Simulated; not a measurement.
What does this script print? It uses the program's Python interface.

`eos_lapw_scs.py`
```python
"""E(V) of ScS on LAPW."""

import dft as az
from ase.eos import EquationOfState
from ase.units import GPa
import numpy as np

VECTORS = np.array([
    [0.0, 2.583, 2.583],
    [2.583, 0.0, 2.583],
    [2.583, 2.583, 0.0],
])
SITES = [
    ("Sc", [0.5, 0.5, 0.5]),
    ("S", [0.0, 0.0, 0.0]),
]


def crystal_on(cell):
    crystal = az.Crystal(lattice=az.Lattice.of(cell))
    for symbol, position in SITES:
        crystal = crystal.atom(symbol, position)
    return crystal

volumes, energies = [], []
for scale in np.linspace(0.94, 1.06, 7):
    cell = VECTORS * scale ** (1 / 3)
    model = (
        crystal_on(cell).calculation()
        .functional("pbesol")
        .occupations("gaussian", width=0.1)
        .kpoints(10, 10, 10)
        .pseudopotentials("all_electron", lapw=True, basis_error=0.002)
    )
    data = model.run(threads=1, backend="cpu").report
    volumes.append(abs(np.linalg.det(cell)) / len(SITES))
    energies.append(data["free_energy_ev"] / len(SITES))
    print(f"{scale:.3f} {volumes[-1]:9.4f} A^3/atom {energies[-1]:16.5f} eV/atom  (estimated basis error {1000 * data['lapw_basis_errors']['total_ev_per_atom']:.2f} meV/atom)")
v0, e0, bulk = EquationOfState(volumes, energies, eos="birchmurnaghan").fit()
print(f"V0 = {v0:.4f} A^3/atom, B0 = {bulk / GPa:.1f} GPa")
```

```console
$ python eos_lapw_scs.py
0.940   16.1995 A^3/atom     -15810.31480 eV/atom  (estimated basis error 0.55 meV/atom)
0.960   16.5441 A^3/atom     -15810.32514 eV/atom  (estimated basis error 0.55 meV/atom)
0.980   16.8888 A^3/atom     -15810.32989 eV/atom  (estimated basis error 0.55 meV/atom)
1.000   17.2335 A^3/atom     -15810.32960 eV/atom  (estimated basis error 0.54 meV/atom)
1.020   17.5782 A^3/atom     -15810.32482 eV/atom  (estimated basis error 0.53 meV/atom)
1.040   17.9228 A^3/atom     -15810.31597 eV/atom  (estimated basis error 0.54 meV/atom)
1.060   18.2675 A^3/atom     -15810.30348 eV/atom  (estimated basis error 0.50 meV/atom)
V0 = 17.0396 A^3/atom, B0 = 110.0 GPa
```

A third-order Birch-Murnaghan fit through the 7 points has its minimum at 17.04 Å³ an atom, 1.1 % below the typed cell, with a bulk modulus of 110 GPa and dB/dP = 4.3. From that minimum the energy rises by 15.6 meV an atom on the compressed side and 26.9 meV on the expanded side.

All-electron totals depend on functional, relativistic treatment and basis; only differences at equal settings carry meaning. The run is spin-unpolarised. The mesh is modest for a metal, so energies can be off by several to tens of meV an atom and pressures by half a GPa or more; differences at equal mesh fare better. The starting cell is as deposited in a crystallographic database; the results hold for this polymorph, which needn't be the stable one. Run time: 40 s on 1 thread of Arm Neoverse V1 (shared host), peak memory 0.35 GiB.
